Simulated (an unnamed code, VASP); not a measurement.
Given: the input of a run of VASP 6.6.1 on Ag2O.

File INCAR:

```
SYSTEM = Ag2O
  PREC = Accurate
  ENCUT = 600
  EDIFF = 1E-7
  ISMEAR = -1
  SIGMA = 0.05
  LREAL = .FALSE.
  LASPH = .TRUE.
  NELM = 60
  ALGO = Normal
  ISIF = 3
  LWAVE = .FALSE.
  LCHARG = .FALSE.
  GGA = RE
  IBRION = 2
  NSW = 60
  EDIFFG = -0.01
```

File KPOINTS:

```
regular mesh
0
G
  5 5 5
  0 0 0
```

The input POSCAR:

```
Ag2O
1.0
    4.7180000000      0.0000000000      0.0000000000
    0.0000000000      4.7180000000      0.0000000000
    0.0000000000      0.0000000000      4.7180000000
Ag O
4 2
Direct
    0.7500000000      0.2500000000      0.7500000000
    0.7500000000      0.7500000000      0.2500000000
    0.2500000000      0.7500000000      0.7500000000
    0.2500000000      0.2500000000      0.2500000000
    0.5000000000      0.5000000000      0.5000000000
    0.0000000000      0.0000000000      0.0000000000
```

Potentials or basis: VASP PAW PBE potentials, release 64 (Ag, O).

Run with:

```bash
$ cat potpaw_PBE.64/Ag/POTCAR potpaw_PBE.64/O/POTCAR > POTCAR
$ mpirun -np 1 vasp_std > vasp.out
```

Set up the same calculation for the unnamed code. Potentials there: unnamed-code PAW.

As run (the cutoff follows the program's own potentials):

Contents of input.yaml:

```yaml
crystal:
  lattice:
    - [4.718, 0.0, 0.0]
    - [0.0, 4.718, 0.0]
    - [0.0, 0.0, 4.718]
  atoms:
    - { symbol: Ag, position: [0.75, 0.25, 0.75] }
    - { symbol: Ag, position: [0.75, 0.75, 0.25] }
    - { symbol: Ag, position: [0.25, 0.75, 0.75] }
    - { symbol: Ag, position: [0.25, 0.25, 0.25] }
    - { symbol: O, position: [0.5, 0.5, 0.5] }
    - { symbol: O, position: [0.0, 0.0, 0.0] }
hamiltonian:
  xc: revpbe
  pseudopotentials: { kind: paw }
kpoints:
  mp_grid: { grid: [5, 5, 5] }
scf:
  occupations: { method: fermi_dirac, width: 0.05 }
output:
  forces: true
  stress: true
  eigenvalues: true
relax:
  f_tol: 0.01
  max_steps: 40
  cell: { stress_tol: 0.05 }
```

Potentials or basis: unnamed-code PAW.

Run with:

```console
$ dft run input.yaml --threads 2 --pin off --max-ram 5632MiB --backend cpu --events-out ev --progress --plain --runs-dir out
```

Both were run:

|  | VASP | unnamed code | unnamed code less VASP |
| --- | --- | --- | --- |
| gap on the k mesh at the Fermi level, each at its own relaxed structure (eV) | none | none | - |
| relaxed volume (Å³/atom) | 19.25 | 19.29 | +0.041 |
| relaxed cell length with the largest relative difference (Å) | 4.870 | 4.874 | +0.0034 |
| energy change over the relaxation (meV/atom) | -37 | -38 | -1.7 |

A gap of «none» marks a metal or a gap that the smearing closes. The two sets of potentials don't hold the same shells in valence.

Caveats: the PAW data sets were made with another functional, which shifts forces and pressure a little (VASP); the plane-wave basis is chosen anew once the cell has moved, so the energies of steps on either side of that aren't comparable (unnamed code); the PAW data sets come from PBE, with cores solved anew for the run's functional, which leaves a small shift of forces and pressure (unnamed code). revPBE gives volumes clearly too large for solids. Zero-point motion and thermal expansion aren't in these numbers.

Cost of the runs:

- unnamed code: 13 s of wall time on 2 threads of an Arm Neoverse V1, started by `dft run input.yaml --threads 2 --pin off --max-ram 5632MiB --backend cpu --events-out ev --progress --plain --runs-dir out`.

Each time is that of a single run on a shared host, so it is rough. The unnamed code's time covers its whole relaxation, of 7 steps. The unnamed code was a development build.
